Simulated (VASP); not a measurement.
# KBH4 (P4_2/nmc) in VASP: single point with PBE

Aim: the single point of KBH4 with PBE.

Program: VASP 6.6.1. These are calculated values, not measurements. Logs are shortened: lines on timing, memory, paths and dates and some standing lists are left out, and cuts for length are marked.

## 1. The crystal as given

The structure is tetragonal, space group P4_2/nmc (No. 137). The conventional cell has a = 4.684 Å, b = 4.684 Å, c = 6.571 Å, α = 90.00°, β = 90.00°, γ = 90.00°. K (site symmetry -4m2) has 12 H at 2.77 to 2.79 Å as nearest neighbours. B (site symmetry -4m2) has 4 H at 1.23 Å as nearest neighbours. Around H (site symmetry m) lie 1 B at 1.23 Å.

## 2. Single point, PBE

Contents of INCAR:

```
  PREC = Accurate
  ENCUT = 520
  EDIFF = 1E-7
  ISMEAR = -1
  SIGMA = 0.02
  LREAL = F
  LASPH = T
  NELM = 80
  ALGO = Normal
  ISIF = 2
  LWAVE = F
  LCHARG = F
  GGA = PE
  NBANDS = 28
```

Contents of KPOINTS:

```
regular mesh
0
Gamma
  6 6 4
```

Contents of POSCAR:

```
KBH4
1.0
    4.6836000000      0.0000000000      0.0000000000
    0.0000000000      4.6836000000      0.0000000000
    0.0000000000      0.0000000000      6.5707000000
K B H
2 2 8
Direct
    0.0000000000      0.0000000000      0.0000000000
    0.5000000000      0.5000000000      0.5000000000
    0.0000000000      0.0000000000      0.5000000000
    0.5000000000      0.5000000000      0.0000000000
    0.5000000000      0.2857365130      0.8922263728
    0.2142634870      0.0000000000      0.3922263728
    0.5000000000      0.7142634870      0.8922263728
    0.7857365130      0.0000000000      0.3922263728
    0.0000000000      0.2142634870      0.6077736272
    0.7142634870      0.5000000000      0.1077736272
    0.0000000000      0.7857365130      0.6077736272
    0.2857365130      0.5000000000      0.1077736272
```

Potentials or basis: VASP PAW PBE potentials, release 64 (K_sv, B, H).

Run with:

```bash
$ cat potpaw_PBE.64/K_sv/POTCAR potpaw_PBE.64/B/POTCAR potpaw_PBE.64/H/POTCAR > POTCAR
$ mpirun -np 1 vasp_std > vasp.out
```

OUTCAR:

```text
PREC = Accurate
   ENCUT = 520
   EDIFF = 1E-7
   ISMEAR = -1
   LREAL = F
   LASPH = T
   NELM = 80
   ISIF = 2
   GGA = PE

 ion  position               nearest neighbor table
   1  0.000  0.000  0.000-
   2  0.500  0.500  0.500-
   3  0.000  0.000  0.500-   6 1.23   8 1.23   9 1.23  11 1.23
   4  0.500  0.500  0.000-   5 1.23   7 1.23  10 1.23  12 1.23
   5  0.500  0.286  0.892-   4 1.23
   6  0.214  0.000  0.392-   3 1.23
   7  0.500  0.714  0.892-   4 1.23
   8  0.786  0.000  0.392-   3 1.23
   9  0.000  0.214  0.608-   3 1.23
  10  0.714  0.500  0.108-   4 1.23
  11  0.000  0.786  0.608-   3 1.23
  12  0.286  0.500  0.108-   4 1.23

  LATTYP: Found a simple tetragonal cell.
 ALAT       =     4.6836000000
 C/A-ratio  =     1.4029165599

  Lattice vectors:

 A1 = (   4.6836000000,   0.0000000000,   0.0000000000)
 A2 = (   0.0000000000,   4.6836000000,   0.0000000000)
 A3 = (   0.0000000000,   0.0000000000,   6.5707000000)

Analysis of symmetry for initial positions (statically):
=====================================================================
 Subroutine PRICEL returns:
 Original cell was already a primitive cell.

 Routine SETGRP: Setting up the symmetry group for a
 simple tetragonal supercell.

 Subroutine GETGRP returns: Found 16 space group operations
 (whereof  8 operations were pure point group operations)
 out of a pool of 16 trial point group operations.

The static configuration has the point symmetry D_2d.
 The point group associated with its full space group is D_4h.

Analysis of symmetry for dynamics (positions and initial velocities):
=====================================================================
 Subroutine PRICEL returns:
 Original cell was already a primitive cell.

 Routine SETGRP: Setting up the symmetry group for a
 simple tetragonal supercell.

 Subroutine GETGRP returns: Found 16 space group operations
 (whereof  8 operations were pure point group operations)
 out of a pool of 16 trial point group operations.

The dynamic configuration has the point symmetry D_2d.
 The point group associated with its full space group is D_4h.

 Subroutine INISYM returns: Found 16 space group operations
[... 123 lines left out ...]
   ISIF   =      2    stress and relaxation
   ISYM   =      2    0-nonsym 1-usesym 2-fastsym
   POTIM  = 0.5000    time-step for ionic-motion
   TEBEG  =    0.0;   TEEND  =   0.0 temperature during run
   PSTRESS=    0.0 pullay stress
   NELECT =      32.0000    total number of electrons
   NUPDOWN=      -1.0000    fix difference up-down
   EMIN   =  10.00;   EMAX   =-10.00  energy-range for DOS
   EFERMI =   0.00;   METHOD = LEGACY
   ISMEAR =    -1;   SIGMA  =   0.02  broadening in eV -4-tet -1-fermi 0-gaus
   EFERMI_NEDOS =   21; number of points for ismear=-14 and -15
   IALGO  =     38    algorithm
   IMIX   =      4    mixing-type and parameters
     AMIX     =   0.40;   BMIX     =  1.00
     AMIX_MAG =   1.60;   BMIX_MAG =  1.00
  volume/ion in A,a.u.               =      12.01        81.06
  Fermi-wavevector in a.u.,A,eV,Ry     =   0.991291  1.873268 13.369867  0.982657
  Thomas-Fermi vector in A             =   2.123022
   LORBIT       =      0    0 simple, 1 ext, 2 COOP (PROOUT), +10 PAW based schemes
   GGA     = PE    functional components
   LHFCALC =     F    Hartree Fock is set to
   AEXX    =    0.0000 exact exchange contribution
   IVDW    =     0    specifies the selected vdW correction
   LEPSILON=     F    determine dielectric tensor
   LRPA    =     F    only Hartree local field effects (RPA)
 non-spin polarized calculation
  energy-cutoff  :      520.00
  volume of cell :      144.14
 maximum number of plane-waves:      3912
 NGX is ok and might be reduce to    36
   NGX = 17   NGY = 17   NGZ = 25

 number of electron      31.9999996 magnetization

 Free energy of the ion-electron system (eV)
  ---------------------------------------------------
  ext. energy  EPLUGINS =         0.00000000
  ---------------------------------------------------
  free energy    TOTEN  =       -47.35525759 eV

  energy without entropy =      -47.35525759  energy(sigma->0) =      -47.35525759

 E-fermi :  -2.7863     XC(G=0):  -7.4896

 val. band max:       -3.3222870915   @ k =   0.0000   0.0000   0.0000
 cond. band min:       2.7791296131   @ k =   0.0000   0.0000   0.2500
 fundamental gap:      6.1014167046
 Fermi energy:        -2.7862753640

 k-point     1 :       0.0000    0.0000    0.0000
  band No.  band energies     occupation
      1     -30.3803      2.00000
      2     -30.3729      2.00000
      3     -13.9576      2.00000
      4     -13.8955      2.00000
      5     -13.8955      2.00000
      6     -13.8547      2.00000
[... 733 lines left out ...]
     27       7.1034      0.00000
     28       7.1034      0.00000

 [... further k-points ...]

------------------------ aborting loop because EDIFF is reached ----------------------------------------

  FORCE on cell =-STRESS in cart. coord.  units (eV):
  Direction    XX          YY          ZZ          XY          YZ          ZX
  --------------------------------------------------------------------------------------
  -------------------------------------------------------------------------------------
  Total        0.5587298      0.5587298      0.5945156      0.0000000     -0.0000000      0.0000000
  in kB        6.2107090      6.2107090      6.6084956      0.0000000     -0.0000000      0.0000000
  external PRESSURE =       6.3433045 kB  Pullay stress =       0.0000000 kB

 VOLUME and BASIS-vectors are now :
 -----------------------------------------------------------------------------
  energy-cutoff  :      520.00
  volume of cell :      144.14
      direct lattice vectors                 reciprocal lattice vectors
     4.683600000  0.000000000  0.000000000     0.213510974  0.000000000  0.000000000
     0.000000000  4.683600000  0.000000000     0.000000000  0.213510974  0.000000000
     0.000000000  0.000000000  6.570700000     0.000000000  0.000000000  0.152190786

 POSITION                                       TOTAL-FORCE (eV/Angst)
 -----------------------------------------------------------------------------------
      0.00000      0.00000      0.00000        -0.000000     -0.000000      0.000000
      2.34180      2.34180      3.28535        -0.000000      0.000000      0.000000
      0.00000      0.00000      3.28535        -0.000000      0.000000      0.000000
      2.34180      2.34180      0.00000        -0.000000     -0.000000      0.000000
      2.34180      1.33828      5.86255        -0.000000     -0.010496     -0.006790
      1.00352      0.00000      2.57720         0.010496     -0.000000     -0.006790
      2.34180      3.34532      5.86255        -0.000000      0.010496     -0.006790
      3.68008      0.00000      2.57720        -0.010496     -0.000000     -0.006790
      0.00000      1.00352      3.99350        -0.000000      0.010496      0.006790
      3.34532      2.34180      0.70815         0.010496      0.000000      0.006790
      0.00000      3.68008      3.99350        -0.000000     -0.010496      0.006790
      1.33828      2.34180      0.70815        -0.010496      0.000000      0.006790
 -----------------------------------------------------------------------------------
    total drift:                               -0.000000      0.000000      0.000000

  FREE ENERGIE OF THE ION-ELECTRON SYSTEM (eV)
  ---------------------------------------------------
  free  energy   TOTEN  =       -47.3552575888 eV

  energy  without entropy=      -47.3552575888  energy(sigma->0) =      -47.35525759
```

stdout:

```text
POSCAR found type information on POSCAR K B H
 POSCAR found :  3 types and      12 ions
 scaLAPACK will be used
 LDA part: xc-table for (Slater+PW92), standard interpolation
 POSCAR, INCAR and KPOINTS ok, starting setup
 FFT: planning ... GRIDC
 FFT: planning ... GRID_SOFT
 FFT: planning ... GRID
 WAVECAR not read
 entering main loop
```

Run time: 2.2 min. Hardware: 1 thread of Intel Xeon Platinum 8259CL at 2.50GHz (Skylake/Cascade Lake), shared host; peak memory 0.29 GiB.

Results:

| Property | Result |
| --- | --- |
| Free energy | -47.3553 eV |
| Pressure | 0.6 GPa |
| Largest force | 0.013 eV/Å |
| Band gap on the k mesh | 6.10 eV, indirect (least direct gap 6.13 eV) |

Forces in eV/Å, atoms in the order of the input:
```
K    0.000  0.000  0.000
K    0.000  0.000  0.000
B    0.000  0.000  0.000
B    0.000  0.000  0.000
H    0.000 -0.010 -0.007
H    0.010  0.000 -0.007
H    0.000  0.010 -0.007
H   -0.010  0.000 -0.007
H    0.000  0.010  0.007
H    0.010  0.000  0.007
H    0.000 -0.010  0.007
H   -0.010  0.000  0.007
```

A k mesh can miss the band edges.
